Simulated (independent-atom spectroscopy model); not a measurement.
## Photoelectron survey of AgHgSBr

Material: AgHgSBr, density 6.589 g/cm³ (from a cell in the Crystallography Open Database). Simulated survey. Each area is atoms × Dirac-Hartree-Slater cross section × dipole angular factor (unpolarised light) × TPP-2M mean free path, with flat transmission and tabulated elemental binding energies, so there are no chemical shifts. The TPP-2M gap parameter is set to 0, which shortens the paths if the solid is an insulator. At this photon energy non-dipole terms are ignored and TPP-2M is extrapolated. Listed are full shells bound by more than 14 eV, with kinetic energy above 150 eV and area above 1 % of the strongest (a doublet is listed only if both partners pass the cuts on binding and kinetic energy, and then whole if its stronger partner passes 1 %); Auger lines and the 2s levels of N, O and F are left out, and shallow levels are bands in real solids.

Conditions: photon energy 9251.7 eV, 54.7° between source and analyser.

| binding energy (eV) | assignment | relative intensity |
| --- | --- | --- |
| 58.3 | Ag 4p3/2 | 2.8 |
| 63.7 | Ag 4p1/2 | 1.6 |
| 64.5 | Hg 5p3/2 | 5.5 |
| 83.1 | Hg 5p1/2 | 3.4 |
| 97.0 | Ag 4s | 3.0 |
| 99.9 | Hg 4f7/2 | 2.1 |
| 104.0 | Hg 4f5/2 | 1.7 |
| 127.0 | Hg 5s | 3.4 |
| 182.0 | Br 3p3/2 | 3.8 |
| 189.0 | Br 3p1/2 | 2.1 |
| 230.9 | S 2s | 2.4 |
| 257.0 | Br 3s | 5.9 |
| 358.8 | Hg 4d5/2 | 19.9 |
| 368.3 | Ag 3d5/2 | 3.1 |
| 374.0 | Ag 3d3/2 | 2.3 |
| 378.2 | Hg 4d3/2 | 15.4 |
| 573.0 | Ag 3p3/2 | 16.4 |
| 576.6 | Hg 4p3/2 | 30.1 |
| 603.8 | Ag 3p1/2 | 9.4 |
| 680.2 | Hg 4p1/2 | 17.6 |
| 719.0 | Ag 3s | 14.7 |
| 802.2 | Hg 4s | 15.1 |
| 1550.0 | Br 2p3/2 | 23.5 |
| 1596.0 | Br 2p1/2 | 13.1 |
| 1782.0 | Br 2s | 31.4 |
| 2295.0 | Hg 3d5/2 | 79.8 |
| 2385.0 | Hg 3d3/2 | 60.5 |
| 2472.0 | S 1s | 28.3 |
| 2847.0 | Hg 3p3/2 | 100.0 |
| 3279.0 | Hg 3p1/2 | 53.9 |
| 3351.0 | Ag 2p3/2 | 75.5 |
| 3524.0 | Ag 2p1/2 | 42.8 |
| 3562.0 | Hg 3s | 39.3 |
| 3806.0 | Ag 2s | 52.3 |
